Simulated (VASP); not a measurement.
Write the native input for VASP 6.6.1 that does the following.

| Item | Value |
| --- | --- |
| Task | relaxation of the atoms |
| Functional | PBEsol |
| Potentials or basis | VASP PAW PBE potentials, release 64 (W_sv, S) |
| Cutoff | 350 eV |
| k mesh | 3 × 3 × 2 |
| Occupations | gaussian, width 0.03 eV |
| Spin | collinear spin, ferromagnetic start |
| Starting moments | [0.0, 0.0, 0.0, 0.0, 0.0, 0.0, 0.0, 0.0, 0.0, 0.0, 0.0, 0.5, 0.5, 0.5, 0.0, 0.0, 0.0, 0.0, 0.0, 0.5, 0.5, 0.5, 0.0] μB |
| Dq | -1 |
| Further INCAR settings | LREAL = Auto; ALGO = Normal; EDIFF = 1e-05; IBRION = 2; EDIFFG = -0.03; NSW = 40; NELECT = 195.0 |

The structure of W7S16 (a cell with a defect) lies in POSCAR:

```
W7S16
1.0
    6.3064000000      0.0000000000      0.0000000000
   -3.1532000000      5.4615026064      0.0000000000
    0.0000000000      0.0000000000     12.3230000000
W S
7 16
Direct
    0.1666666667      0.8333333333      0.2500000000
    0.6666666667      0.3333333333      0.2500000000
    0.6666666667      0.8333333333      0.2500000000
    0.3333333333      0.1666666667      0.7500000000
    0.3333333333      0.6666666667      0.7500000000
    0.8333333333      0.1666666667      0.7500000000
    0.8333333333      0.6666666667      0.7500000000
    0.1666666667      0.3333333333      0.6225000000
    0.1666666667      0.8333333333      0.6225000000
    0.6666666667      0.3333333333      0.6225000000
    0.6666666667      0.8333333333      0.6225000000
    0.3333333333      0.1666666667      0.1225000000
    0.3333333333      0.6666666667      0.1225000000
    0.8333333333      0.1666666667      0.1225000000
    0.8333333333      0.6666666667      0.1225000000
    0.1666666667      0.3333333333      0.8775000000
    0.1666666667      0.8333333333      0.8775000000
    0.6666666667      0.3333333333      0.8775000000
    0.6666666667      0.8333333333      0.8775000000
    0.3333333333      0.1666666667      0.3775000000
    0.3333333333      0.6666666667      0.3775000000
    0.8333333333      0.1666666667      0.3775000000
    0.8333333333      0.6666666667      0.3775000000
```

These files were run (other wordings do the same):

INCAR

```
SYSTEM = W7S16
ALGO = Normal
EDIFF = 1E-5
EDIFFG = -0.03
ENCUT = 350
GGA = PS
IBRION = 2
ISIF = 2
ISMEAR = 0
ISPIN = 2
KPAR = 4
LASPH = .True.
LCHARG = .False.
LMAXMIX = 4
LORBIT = 11
LREAL = Auto
LWAVE = .False.
MAGMOM = 0 0 0 0 0 0 0 0 0 0 0 0.5 0.5 0.5 0 0 0 0 0 0.5 0.5 0.5 0
NELECT = 195.0
NELM = 120
NSW = 40
PREC = Accurate
SIGMA = 0.03
```

KPOINTS

```
k-points
0
Gamma
  3 3 2
  0 0 0
```

Potentials or basis: VASP PAW PBE potentials, release 64 (W_sv, S).

The run is started by

```sh
$ cat potpaw_PBE.64/W_sv/POTCAR potpaw_PBE.64/S/POTCAR > POTCAR
$ mpirun -np 4 vasp_std > vasp.out
```

It gave:

- Energy gained by relaxing: 7.2 meV/atom
- Ionic steps: 10
- Largest force after relaxing: 0.014 eV/Å
- Band gap on the k mesh: none (metal or under the smearing width)
- Net moment: 0.77 μB per cell
- Site moments: W +0.00; S +0.00, +0.08 μB
- Valence electrons inside the program's atomic spheres: W 12.07, 12.10; S 3.71, 3.70, 3.67

Caveat: the k mesh is coarse (spacing up to 0.38 Å⁻¹), so the values aren't converged; the cell is charged against a uniform background, so pressure and absolute levels hang on convention; the PAW data sets were made with another functional, which shifts forces and pressure a little.

Run time: 11 min on 4 MPI ranks on Intel(R) Xeon(R) 6975P-C (Granite Rapids), with other jobs on the host, peak memory 0.62 GiB a rank.
